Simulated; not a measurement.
NbAs2:

```
Nb As
1.0
     4.68400   -1.69800    0.00000
     4.68400    1.69800    0.00000
    -3.83093    0.00000    6.79326
Nb As
2 4
Direct
  0.84260 0.84260 0.80350
  0.15740 0.15740 0.19650
  0.14000 0.14000 0.52800
  0.86000 0.86000 0.47200
  0.59410 0.59410 0.89160
  0.40590 0.40590 0.10840
```

| Property | Result |
| --- | --- |
| Program | unnamed code |
| Task | relaxation of cell and atoms |
| Functional | PBEsol |
| Potentials or basis | built-in PAW |
| Cutoff | 420 eV (not typed: the program's choice for these potentials) |
| k mesh | 9 × 9 × 4 |
| Occupations | fermi-dirac, width 0.05 eV |
| Spin | no spin polarisation |

At the start: volume 18.01 Å³/atom.

Problem. Where does the relaxation end?

Solution. It ends after 5 steps and the volume is 17.71 Å³/atom (-1.7 %); space group C2/m (No. 12, to 0.05 Å).

Step by step:
```
step  energy change (eV)  largest force (eV/Å)  volume (Å³)
   1              0.0000                0.1948       108.06
   2             -0.0173                0.0508       106.31
   3             -0.0175                0.0201       106.23
   4             -0.0175                0.0018       106.26
   5             -0.0172                0.0018       106.26
```

Final structure:
```yaml
crystal:
  lattice:
    - [4.66498, -1.68166, 0.00023]
    - [4.66498, 1.68166, 0.00023]
    - [-3.81504, 0.00000, 6.77215]
  atoms:
    - { symbol: Nb, position: [0.84324, 0.84324, 0.80448] }
    - { symbol: Nb, position: [0.15676, 0.15676, 0.19552] }
    - { symbol: As, position: [0.14117, 0.14117, 0.52822] }
    - { symbol: As, position: [0.85883, 0.85883, 0.47178] }
    - { symbol: As, position: [0.59478, 0.59478, 0.89178] }
    - { symbol: As, position: [0.40522, 0.40522, 0.10822] }
```

Caveat: the plane-wave basis is chosen anew once the cell has moved, so the energies of steps on either side of that aren't comparable; the PAW data sets come from PBE, with cores solved anew for the run's functional, which leaves a small shift of forces and pressure.

Run time: a run of the PBEsol cell relaxation behind this (6 atoms in its input) needed 1.8 min on one thread of Intel Xeon at 2.3 GHz, with a peak memory of 0.71 GiB. Launch command: `dft run input.yaml --threads 1 --pin off --max-ram 3584MiB --backend cpu --events-out ev --progress --plain --runs-dir out`. The host was shared, so the time is rough. The program was a development build.
